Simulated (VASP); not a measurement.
Runs of VASP 6.6.1 on BiClO. The structure is tetragonal, space group P4/nmm (No. 129). Conventional cell: a = 3.886 Å, b = 3.886 Å, c = 7.349 Å, α = 90.00°, β = 90.00°, γ = 90.00°. Bi (site symmetry 4mm) has 4 O at 2.31 Å as nearest neighbours. Around Cl (site symmetry 4mm) lie 5 Bi at 3.06 to 3.50 Å and 4 O at 3.24 Å and 4 Cl at 3.50 Å. O (site symmetry -4m2) has 4 Bi at 2.31 Å as nearest neighbours. 

```tsv
task	level	potentials or basis	cell	cutoff (eV)	smearing	gap on the mesh (eV)	pressure (GPa)	relaxed volume (Å³/atom)	largest force (eV/Å)
relaxation of cell and atoms	PBE+D3	VASP PAW PBE potentials, release 64 (Bi_d, Cl, O)	relaxed	600	fermi-dirac 0.05 eV	2.62	0.0	19.12	0.01
band structure	PBE	VASP PAW PBE potentials, release 64 (Bi_d_GW, Cl_GW, O_GW)	as given	600	fermi-dirac 0.05 eV	2.64	-	-	-
single point	PBE	VASP PAW PBE potentials, release 64 (Bi_d, Cl, O)	as given	520	gaussian 0.014 eV	(b)	4.2	-	0.39
relaxation of cell and atoms	PBE	VASP PAW PBE potentials, release 64 (Bi_d_GW, Cl_GW, O_GW)	relaxed	630	fermi-dirac 0.05 eV	2.61	0.0	20.42	-
band structure	PBE	VASP PAW PBE potentials, release 64 (Bi, Cl, O)	as given	500	fermi-dirac 0.05 eV	2.62	3.9	-	0.38
band structure	PBE	VASP PAW PBE potentials, release 64 (Bi_d_GW, Cl_GW, O_GW)	as given	550	fermi-dirac 0.05 eV	2.64	-	-	-
relaxation of cell and atoms	PBE	VASP PAW PBE potentials, release 64 (Bi_d, Cl, O)	relaxed	600	fermi-dirac 0.05 eV	2.59	0.0	20.19	0.02
relaxation of cell and atoms	PBE+TS	VASP PAW PBE potentials, release 64 (Bi_d, Cl, O)	relaxed	600	fermi-dirac 0.05 eV	2.62	0.0	19.81	-
relaxation of cell and atoms	PBE+D4	VASP PAW PBE potentials, release 64 (Bi_d, Cl, O)	relaxed	600	fermi-dirac 0.05 eV	2.65	0.0	18.67	0.01
relaxation of cell and atoms	PBE+rVV10	VASP PAW PBE potentials, release 64 (Bi_d, Cl, O)	relaxed	600	fermi-dirac 0.05 eV	2.59	0.1	18.93	0.02
relaxation of cell and atoms	PBE	VASP PAW PBE potentials, release 64 (Bi, Cl, O)	relaxed	580	fermi-dirac 0.05 eV	2.59	0.0	(a)	-
relaxation of cell and atoms	PBEsol+D3(BJ)	VASP PAW PBE potentials, release 64 (Bi_d, Cl, O)	relaxed	600	fermi-dirac 0.05 eV	2.62	0.0	17.67	-
```

Alike in all rows: no spin polarisation; k mesh 7 × 7 × 4.

**Question.** Fill in the values left out.

**Answer.** (a) 20.44; (b) 2.63.

Caveats: spin-orbit coupling is left out, which as a rule narrows the gap of such compounds by several tenths of an eV; an odd mesh through Γ misses points on the zone boundary, where band edges often lie (some runs); the volume moved by +10 % from the deposited cell, more than functionals usually miss (some runs); the volume moved by +11 % from the deposited cell, more than functionals usually miss (some runs); the PAW data sets were made with another functional, which shifts forces and pressure a little (some runs).

A k mesh can miss the band edges, and the runs leave out spin-orbit coupling on Bi.

The runs don't all hold the same shells in valence.

Run times: 12 timed runs behind this (inputs of 6 atoms) took 68 s to 24 min of wall time each (median 7.9 min), on one MPI rank of Intel Xeon 6975P-C (Granite Rapids) or Intel Xeon Platinum 8488C (Sapphire Rapids). For example: PBE single point, 74 s; PBE band structure (3 runs), 68 s to 5 min each; PBE+D4 cell relaxation, 7.2 min; PBE+D3 cell relaxation, 9.2 min; PBEsol+D3(BJ) cell relaxation, 11 min; PBE cell relaxation (3 runs), 8.7 to 24 min each. Launch command: `mpirun -np 1 vasp_std > vasp.out`. The times give a sense of scale, and aren't a controlled comparison. The hosts were shared with other jobs.
